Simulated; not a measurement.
# SnS2 (Berndtite-2T) (P-3m1): relaxation of cell and atoms with HSE06

Aim: the relaxation of cell and atoms of SnS2 (Berndtite-2T) with HSE06.

All numbers are computed with an electronic-structure code; they aren't measurements. Logs are shortened: lines on timing, memory, paths and dates and some standing lists are left out, and cuts for length are marked.

### Step 1. Starting point

Symmetry: P-3m1, No. 164, trigonal system. The conventional cell has a = 3.639 Å, b = 3.639 Å, c = 5.868 Å, α = 90.00°, β = 90.00°, γ = 120.00°. Sn (site symmetry -3m) is surrounded by 6 S at 2.56 Å. S (site symmetry 3m) has 3 Sn at 2.56 Å as nearest neighbours.

### Step 2. Relaxation of cell and atoms, HSE06

File input:

```
crystal:
  lattice:
    - [3.639, 0.0, 0.0]
    - [-1.8195, 3.1514664444, 0.0]
    - [0.0, 0.0, 5.868]
  atoms:
    - { symbol: Sn, position: [0.0, 0.0, 0.0] }
    - { symbol: S, position: [0.6666666667, 0.3333333333, 0.75] }
    - { symbol: S, position: [0.3333333333, 0.6666666667, 0.25] }
hamiltonian:
  xc: hse06
  pseudopotentials: { kind: paw }
kpoints:
  mp_grid: { grid: [6, 6, 4] }
scf:
  occupations: { method: fermi_dirac, width: 0.05 }
output:
  forces: true
  stress: true
  eigenvalues: true
relax:
  f_tol: 0.01
  max_steps: 40
  cell: { stress_tol: 0.05 }
```

Potentials or basis: built-in PAW.

The log of the run:

```text
GPUs: using 1 of 1 available (devices: 1).
Engine: dft, x86_64-unknown-linux-gnu
Pseudopotentials: kind: paw
Pseudopotential: Sn, paw, valence charge 14, recommended cutoff 420 eV (normal), Sn.paw
Pseudopotential: S, paw, valence charge 6, recommended cutoff 420 eV (normal), S.paw
Functional definition: HSE06
  parameter a = 0.25
  parameter omega = 0.11/bohr
  exchange = pbe_x - a*pbe_x_sr(omega) + a*exact_x_sr(omega)
  correlation = pbe_c
device memory: the entry about to start is reckoned to put 0.6 GiB on a device that reports 29.0 GiB free (of which the cap on the GPU budget leaves the run 18.0 GiB)
GPU FFT provider: cuFFT
GPU libraries: cuBLAS 13.8.2, cuFFT 12.4.0, cuSOLVER 12.3.4
Crystal: 3 atoms, lattice volume = 67.295 Å³
Basis set: ecut = 420 eV, 1315 PW (Γ), exchange–correlation on 50×50×80 points (8 copies of the dense FFT grid, shifted against one another)
Bands: 17, of which v1, the nominal top of the filled ones, is band 13 counted from 1 (12 counted from 0)
Symmetry: 12 space group operations
Space group: P-3m1 (ITA 164), of the structure as read, at distance tolerance 4.1e-5 Å
k-points: 24 of 144
Non-local potential: Sn, projectors of the file, l = 0: 2, l = 1: 2, l = 2: 2, l = 3: 2
Non-local potential: S, projectors of the file, l = 0: 2, l = 1: 2, l = 2: 2
PAW form: soft (Blöchl's): semilocal exchange-correlation on the pseudo side does not see the compensation charge
PAW frozen core: Sn, regenerated for the run's functional, and the local potential with it (the file was generated under x = pbe(κ = 0.804, μ = 0.2195149727645171), c = pbe(β = 0.06672455060314922))
PAW frozen core: S, regenerated for the run's functional, and the local potential with it (the file was generated under x = pbe(κ = 0.804, μ = 0.2195149727645171), c = pbe(β = 0.06672455060314922))
PAW one-centre angular grid: Sn, 590 points (default); XC on 64 Gauss nodes
PAW one-centre angular grid: S, 110 points (default); XC on 64 Gauss nodes
Initial density: superposition of atomic densities (neutral atoms: chi_scale 0, normalization atom), corrected by the library's trained network
Initial wavefunctions: pseudopotential atomic-orbital guess
GPU buffer pool allocated for 25000 grid points (all kernels)
GPU transforms: local potential and band sums: pruned to the plane-wave sphere, on 25×25×40
[... 683 lines left out ...]
SCF iter   2: F=-7834.701537 eV  HF=-7834.701537 eV  |F-HF|=1.09e-11  |Δ(HF+E_count)|=  4.55e-12  Δρ=1.38e-7  dr2=1.21e-11  ethr=1.00e-12  ⟨swp⟩=3.8  Hψ=931  notcnv=0
SCF 41 converged in 2 iterations: F = -7834.701537 eV  dr2 = 1.21e-11
  Residual-converged pass: ⟨swp⟩=5.0  Hψ=1431  notcnv=0  max |occ|·‖R‖ = 9.9e-9 eV (tolerance 1.0e-8 eV)  dr2=1.28e-11  dr2_onsite=3.53e-13  max |Δocc| = 8.4e-22
hybrid outer 2: dexx = +8.122e-11 eV, tail = 2.62e-11 eV, Δε = 4.16e-5 eV (about 2.49e-6 eV left of the loop's levels), ΔF = 2.49e-5 eV/Å (tail 9.96e-5)
relax step  13: F+E_penalty+E_count = -7834.70153692 eV  Δ(F+E_penalty+E_count) = -8.338e-4 eV  max|allowed force component| = 7.381e-4 eV/Å  Δτ_max = 0.0000 Å  P = -0.002 GPa  Ω = 79.173 Å³  stress off target by 1.48e-2 GPa  SCF on the basis re-selected at this cell (its energy is not comparable with the rows above)  (8 SCF iters)
basis re-selected at this cell: Δ(F+E_penalty+E_count) = -8.338e-4 eV, ΔP = -0.002 GPa vs the last step (what re-selecting the basis moved, of the pressure what is left beyond the Pulay correction that the steps carried, after the strain that the cell walked since its last selection, with what the two solves' SCF thresholds leave and, on support functions, any second-order correction that the steps lacked; it is no measure of the basis error at this ecutwfc). The dense FFT grid was sized anew with the basis: this SCF ran on 25×25×48 points, the steps before it on 25×25×45, so part of this shift can come from that change (see relax.cell in the input reference). This SCF's stress stands 1.48e-2 GPa from its target on what of the cell is left free (relax.cell.stress_tol is 5.00e-2 GPa) and its largest allowed force component is 7.38e-4 eV/Å (relax.f_tol is 1.00e-2 eV/Å): within both
hybrid SCF converged: 2 outer / 8 inner (+0 warm-up), last move |dexx| = 8.12e-11 eV, tail = 2.62e-11 eV
Stability not checked: this state was not tested for a lower state beside it, because the functional holds exact exchange (a hybrid, or Hartree-Fock), whose exchange loop this test does not read (fock_operator; see scf.lower_state_search)
Free energy (F): -7834.701537 eV
Frozen-core exchange: fock
Harris-Foulkes:  -7834.701537 eV  (|F-HF|=1.09e-11)
Internal energy: -7834.701537 eV  (E = F + TS)
E sigma→0 (E₀):  -7834.701537 eV
Fermi energy:    5.113970 eV
--- Per-component energies (eV) ---
  E_band       = -210.425070
  E_kinetic    = 399.586425
  E_local      = -2141.040808  (includes V_loc(G=0)·N_el)
  E_nonlocal   = 26.007391
  E_hartree    = 1096.313649
  E_xc         = -454.479634
  E_vxc        = -215.320305  (∫ρ·V_xc dr)
  E_exx        = -59.161351  (= α·E_x^exact, valence–valence)
  E_paw        = -5410.805822  (= ΣΔE_a)
  E_vpaw       = -353.962407  (= ΣTr[D̂ρ^β])
  E_aug_tail   = 0.000003  (compensation charges beyond the density's cutoff)
  E_ewald      = -1291.193565
  E_core_change = 0.072176  (= ΣΔE_core)
  E_smearing   = -0.000000  (= −TS)
  E_closure    = 0.000000  (closes the sum)
  Σ components = -7834.701537   (vs F -7834.701537, Δ=0.00e0)
--- Forces (eV/Å), atoms counted from 1 ---
  atom   1  Sn     0.00000000    -0.00000000     0.00000000
  atom   2  S     -0.00000000     0.00000000    -0.00073815
  atom   3  S      0.00000000    -0.00000000     0.00073815
  max |Σ_I F_I| component: 1.85e-17 eV/Å
--- Stress (GPa, compression-positive) ---
       -0.010983       0.000000       0.000000
        0.000000      -0.010983      -0.000000
        0.000000      -0.000000       0.014821
  P = ⅓ Tr σ = -0.0024 GPa (-0.024 kbar)
--- Band table (eV; the first three rows and the last of 24) ---
  k-point 0: bands = ["-18.8946", "-18.8946", "-18.8231", "-18.7978", "-18.7978", "-11.0712", "-9.0461", "-1.5104", "3.2570", "3.2570", "3.3341", "3.6984", "3.6984", "7.0148", "8.5948", "10.4038", "10.4038"]
  k-point 1: bands = ["-18.8946", "-18.8946", "-18.8231", "-18.7978", "-18.7978", "-11.0583", "-9.0774", "-1.3546", "2.9408", "3.2513", "3.2513", "3.7072", "3.7072", "7.3432", "8.6015", "10.3787", "10.3787"]
  k-point 2: bands = ["-18.8946", "-18.8946", "-18.8231", "-18.7978", "-18.7978", "-11.0451", "-9.1088", "-1.1807", "2.5693", "3.2459", "3.2459", "3.7158", "3.7158", "7.6335", "8.6070", "10.3540", "10.3540"]
  k-point 23: bands = ["-18.9280", "-18.9280", "-18.7920", "-18.7920", "-18.7710", "-8.4596", "-8.4596", "-3.6455", "-0.1542", "-0.1542", "0.3527", "3.2864", "3.2864", "7.8236", "10.9007", "10.9007", "12.6643"]
--- Relaxed structure (11 steps of the walk, 10 accepted, 2 SCFs on fresh bases) ---
  F+E_penalty+E_count = -7834.70153692 eV   max|allowed force component| = 7.381e-4 eV/Å   (the final SCF, on the basis selected at the relaxed cell)
  cell:  # Å, volume = 79.1733 Å³
    - [3.662497631724592, 6.418307727505633e-33, 4.5226324350573255e-17]
    - [-1.831248815862296, 3.17181599037384, -2.2613162175286627e-17]
    - [7.292884619070269e-17, -1.1183254100190041e-32, 6.815436316026442]
  atoms:
    - { symbol: Sn, position: [-3.8964519833864785e-34, -3.5479017421133584e-34, -9.854143808093655e-20] }
    - { symbol: S, position: [0.6666666666666665, 0.3333333333333333, 0.7873846226812481] }
    - { symbol: S, position: [0.3333333333333333, 0.6666666666666666, 0.21261537731875196] }
```

Run time: 3.9 min. Hardware: 1 × NVIDIA H100 80GB HBM3 with 2 threads of AMD EPYC 7R13 (Zen 3), shared host; peak memory 2.8 GiB.

Results:

```
Free energy                            : -7834.7015 eV
Relaxed volume                         : 26.39 Å³/atom
Relaxed cell                           : a = 3.662 Å, b = 3.662 Å, c = 6.815 Å, α = 90.00°, β = 90.00°, γ = 120.00°
Space group after relaxing (to 0.05 Å) : P-3m1 (No. 164)
Energy gained by relaxing              : 18.2 meV/atom
Ionic steps                            : 12
Pressure after relaxing                : 0.0 GPa
Band gap on the k mesh                 : 2.50 eV, indirect (least direct gap 2.78 eV)
```

The path:
```tsv
step	energy change (eV)	largest force (eV/Å)	volume (Å³)
1	0.0000	0.2399	67.30
2	-0.0281	0.0134	70.08
3	-0.0384	0.0250	71.80
4	-0.0464	0.0233	74.07
5	-0.0482	0.0407	76.07
6	-0.0484	0.0096	76.60
7	-0.0484	0.0006	76.68
8	-0.0536	0.0038	76.68
9	-0.0539	0.0037	77.86
10	-0.0538	0.0048	78.81
11	-0.0537	0.0012	79.17
12	-0.0545	0.0007	79.17
```

Final structure:
```
Sn S
1.0
     3.66250    0.00000    0.00000
    -1.83125    3.17182    0.00000
     0.00000    0.00000    6.81544
Sn S
1 2
Direct
  0.00000 0.00000 0.00000
  0.66667 0.33333 0.78738
  0.33333 0.66667 0.21262
```

Caveat: the volume moved by over 15 %; the plane-wave basis is chosen anew once the cell has moved, so the energies of steps on either side of that aren't comparable; spin-orbit coupling is left out, which moves the levels of the heavy elements; this functional lacks dispersion, which binds the layers, so the pressure and a relaxed spacing across them are unreliable, and here the layers came unbound; the PAW data sets come from PBE, with cores solved anew for the run's functional, which leaves a small shift of forces and pressure. A k mesh can miss the band edges.
